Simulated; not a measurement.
# ZrGeS: the cell at several levels of theory

Cell and atoms of the known phase of ZrGeS (P4/nmm) with 6 atoms a cell are relaxed in turn with PBE and r2SCAN.

The runs shown are made with an electronic-structure code. PAW datasets, plane waves, zero pressure. Calculated at 0 K for a non-magnetic cell.

2 further runs of the same task are left out: 2 set aside as unsound or not needed.

## (1) The system as given

It is tetragonal, P4/nmm (No. 129); conventional cell a = 3.626 Å, c = 8.019 Å, 17.57 Å³ an atom. Zr has 5 S at 2.69–2.77 Å and 4 Ge at 2.86 Å; Ge has 4 Ge at 2.56 Å and 4 Zr at 2.86 Å; S has 5 Zr at 2.69–2.77 Å.

Coordinates:

```cif
data_structure
_symmetry_space_group_name_H-M 'P4/nmm:1'
_symmetry_Int_Tables_number 129
_cell_length_a 3.6260
_cell_length_b 3.6260
_cell_length_c 8.0190
_cell_angle_alpha 90.000
_cell_angle_beta 90.000
_cell_angle_gamma 90.000
_cell_volume 105.43
loop_
_atom_site_label
_atom_site_type_symbol
_atom_site_symmetry_multiplicity
_atom_site_Wyckoff_symbol
_atom_site_fract_x
_atom_site_fract_y
_atom_site_fract_z
_atom_site_occupancy
Zr1 Zr 2 c 0.00000 0.50000 0.27600 1
Ge1 Ge 2 a 0.00000 0.00000 0.00000 1
S1 S 2 c 0.00000 0.50000 0.62200 1
```

## (2) Relaxing with PBE

The input, input.yaml:

```yaml
crystal:
  lattice:
    - [3.626, 0.0, 0.0]
    - [0.0, 3.626, 0.0]
    - [0.0, 0.0, 8.019]
  atoms:
    - { symbol: Zr, position: [0.0, 0.5, 0.276] }
    - { symbol: Zr, position: [0.5, 0.0, 0.724] }
    - { symbol: Ge, position: [0.0, 0.0, 0.0] }
    - { symbol: Ge, position: [0.5, 0.5, 0.0] }
    - { symbol: S, position: [0.0, 0.5, 0.622] }
    - { symbol: S, position: [0.5, 0.0, 0.378] }
kpoints:
  mp_grid: { grid: [6, 6, 4] }
hamiltonian:
  xc: pbe
scf:
  occupations: { method: fermi_dirac, width: 0.02 }
relax:
  f_tol: 0.005
  cell: {}
```

Started as:

```bash
$ dft run input.yaml --threads 4 --pin off --max-ram 9216MiB --backend cpu --events-out ev --progress --plain --runs-dir out
```

Output (excerpt; [...] marks lines left out):

```text
Warning: RAYON_NUM_THREADS=4 ignored (pool sized by the plan → 4); use --threads N
[...]
Pseudopotentials: kind: paw
Pseudopotential: Zr, paw, valence charge 12, recommended cutoff 420 eV (normal), Zr.paw
Pseudopotential: Ge, paw, valence charge 14, recommended cutoff 420 eV (normal), Ge.paw
Pseudopotential: S, paw, valence charge 6, recommended cutoff 420 eV (normal), S.paw
Functional definition: PBE
[...]
Crystal: 6 atoms, lattice volume = 105.433 Å³
Basis set: ecut = 420 eV, 2051 PW (Γ), exchange–correlation on 50×50×108 points (8 copies of the dense FFT grid, shifted against one another)
Bands: 39, of which v1, the nominal top of the filled ones, is band 32 counted from 1 (31 counted from 0)
Symmetry: 16 space group operations
Space group: P4/nmm (ITA 129), of the structure as read, at distance tolerance 4.7e-5 Å
k-points: 30 of 144
[...]
SCF iter   1: F=—  HF=-18768.740508 eV  |F-HF|=—  |Δ(HF+E_count)|=         —  Δρ=3.45e-3  dr2=7.63e-3  ethr=1.77e-3  ⟨swp⟩=6.3  Hψ=4971  notcnv=0
[...]
relax step   1: F+E_penalty+E_count = -18768.74544407 eV  Δ(F+E_penalty+E_count) = +0.000e0 eV  max|allowed force component| = 6.146e-2 eV/Å  Δτ_max = 0.0000 Å  P = +2.745 GPa  Ω = 105.433 Å³  (6 SCF iters, dr2 threshold 1.00e-7 eV, accepted)
[...]
Free energy (F): -18768.765084 eV
[...]
E sigma→0 (E₀):  -18768.764727 eV
Entropy (-TS):   -0.000715 eV (-0.119 meV/atom)
Fermi energy:    13.213436 eV
[...]
--- Forces (eV/Å), atoms counted from 1 ---
  atom   1  Zr     0.00000000     0.00000000     0.00068260
  atom   2  Zr     0.00000000     0.00000000    -0.00068260
  atom   3  Ge     0.00000000     0.00000000     0.00000000
  atom   4  Ge     0.00000000     0.00000000     0.00000000
  atom   5  S      0.00000000     0.00000000    -0.00042248
  atom   6  S      0.00000000     0.00000000     0.00042248
[...]
--- Stress (GPa, compression-positive) ---
        0.004698       0.000000       0.000000
        0.000000       0.004698       0.000000
        0.000000       0.000000      -0.001962
  P = ⅓ Tr σ = 0.0025 GPa (0.025 kbar)
--- Relaxed structure (6 steps of the walk, 5 accepted, 1 SCFs on fresh bases) ---
  F+E_penalty+E_count = -18768.76508412 eV   max|allowed force component| = 6.826e-4 eV/Å   (the final SCF, on the basis selected at the relaxed cell)
  cell:  # Å, volume = 107.7254 Å³
    - [3.653617589012448, -3.695583531134742e-35, 0.0]
    - [-3.695583531134742e-35, 3.653617589012448, 0.0]
    - [0.0, 0.0, 8.069971355202977]
  atoms:
    - { symbol: Zr, position: [-9.184373585685591e-35, 0.5000000000000001, 0.276337607220887] }
    - { symbol: Zr, position: [0.5000000000000001, -2.2131020688399016e-36, 0.7236623927791129] }
    - { symbol: Ge, position: [6.749961309961701e-35, 1.106551034419951e-35, -9.013610778447008e-21] }
    - { symbol: Ge, position: [0.5000000000000001, 0.5000000000000001, -9.013610778447058e-21] }
    - { symbol: S, position: [1.4385163447459358e-35, 0.5000000000000001, 0.6215845034375642] }
    - { symbol: S, position: [0.5000000000000001, -2.2131020688399016e-36, 0.37841549656243584] }
```

It took 35 s on 4 threads of Intel Xeon at 2.50GHz (Skylake/Cascade Lake), shared host; peak memory 0.55 GiB.

The path of the relaxation:

| step | energy change (meV/atom) | largest force (eV/Å) | pressure (GPa) | volume (Å³/atom) |
| --- | --- | --- | --- | --- |
| 1 | 0.0 | 0.0615 | 2.75 | 17.572 |
| 2* | 2.5 | 0.2990 | -2.64 | 18.366 |
| 3 | -3.0 | 0.0907 | -0.20 | 17.985 |
| 4 | -3.2 | 0.0457 | -0.15 | 17.980 |
| 5 | -3.2 | 0.0047 | -0.02 | 17.957 |
| 6 | -3.2 | 0.0006 | 0.00 | 17.954 |
| 7 | -3.3 | 0.0007 | 0.00 | 17.954 |

A star marks a trial step that the optimiser took back.

Step 7 solves the same cell on a plane-wave basis chosen anew, so the energy can jump there without a move.

The table lists every geometry solved, with passes on a fresh basis, whose energies don't compare exactly with the rows above.

|  | before | after | change |
| --- | --- | --- | --- |
| a (Å) | 3.626 | 3.654 | +0.76 % |
| c (Å) | 8.019 | 8.070 | +0.64 % |
| volume (Å³/atom) | 17.572 | 17.954 | +2.17 % |
| shortest distance (Å) | 2.564 | 2.583 | +0.76 % |
| space group | P4/nmm | P4/nmm | same |

(Part 1 of 2 ends here.)
